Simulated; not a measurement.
Space group Pm-3m (No. 221). a = 3.963 Å, b = 3.963 Å, c = 3.963 Å, α = 90.00°, β = 90.00°, γ = 90.00°
```json
{"atom": "Sr", "site": "1b", "symmetry": "m-3m", "x": "0.5000", "y": "0.5000", "z": "0.5000"}
{"atom": "Ru", "site": "1a", "symmetry": "m-3m", "x": "0.0000", "y": "0.0000", "z": "0.0000"}
{"atom": "O", "site": "3d", "symmetry": "4/mm.m", "x": "0.5000", "y": "0.0000", "z": "0.0000"}
```

Equation of state of this SrRuO$_{3}$ structure (not necessarily the ground state), with shape and atoms relaxed at each volume where symmetry leaves them free. It has no gap at any of these volumes. Theory: DFT PBE, scalar-relativistic, plane waves, PAW.

Cutoff 420 eV; k points 10×10×10 on the computed 5-atom cell (Γ-centred); Gaussian smearing, width 0.10 eV; collinear spin.

```tsv
V (Å³/atom)	E − E(largest V) (meV/atom)	P (GPa)
10.954	68.99	28.61
11.328	13.49	19.42
11.701	-22.50	11.76
12.075	-42.18	5.31
12.448	-47.90	-0.01
12.822	-43.00	-3.77
13.195	-30.31	-7.51
13.693	0.00	-11.91
```

Task: Fit a third-order Birch–Murnaghan equation to E(V).

Result: V0 = 12.46 Å³/atom, B0 = 155 GPa, B0' = 5.6.

Symmetry holds off the tilts and polar distortions that many cubic perovskites undergo.

Wall time of the runs with 5 atoms in the input, where recorded: PBE single point (7 runs), 19 to 24 s each; PBE cell relaxation, 2 min. They ran on one thread (processor not recorded). This isn't a like-for-like benchmark. The program was a development build.
